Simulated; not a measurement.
Something may be wrong with this calculation of TaCuN2.

The input input.yaml:

```yaml
crystal:
  lattice:
    - [1.568, 0.9052852221, 5.8126666667]
    - [-1.568, 0.9052852221, 5.8126666667]
    - [0.0, -1.8105704442, 5.8126666667]
  atoms:
    - { symbol: Ta, position: [0.5, 0.5, 0.5] }
    - { symbol: Cu, position: [0.0, 0.0, 0.0] }
    - { symbol: "N", position: [0.881, 0.881, 0.881] }
    - { symbol: "N", position: [0.119, 0.119, 0.119] }
hamiltonian:
  xc: r2scan
  pseudopotentials: { kind: paw }
kpoints:
  mp_grid: { grid: [6, 6, 6] }
scf:
  occupations: { method: fermi_dirac, width: 0.05 }
  max_iter: 100
output:
  forces: true
  stress: true
  eigenvalues: true
magnetization:
  spin_polarized: many
```

Potentials or basis: built-in PAW.

Command:

```sh
$ dft run input.yaml --threads 2 --pin off --max-ram 5632MiB --backend cpu --events-out ev --progress --plain --runs-dir out
```

Output:

```text
Error: YAML parse error: error: line 24 column 19: invalid boolean (strict mode expects true/false)
  --> <input>:24:19
   |
22 |   eigenvalues: true
23 | magnetization:
24 |   spin_polarized: many
   |                   ^ invalid boolean (strict mode expects true/false)
```

Task: What happened, and what is wrong with the input?

Result: The input was rejected before any iteration. The input holds a flaw that was put in on purpose: a value of the wrong type (magnetization.spin_polarized = many).
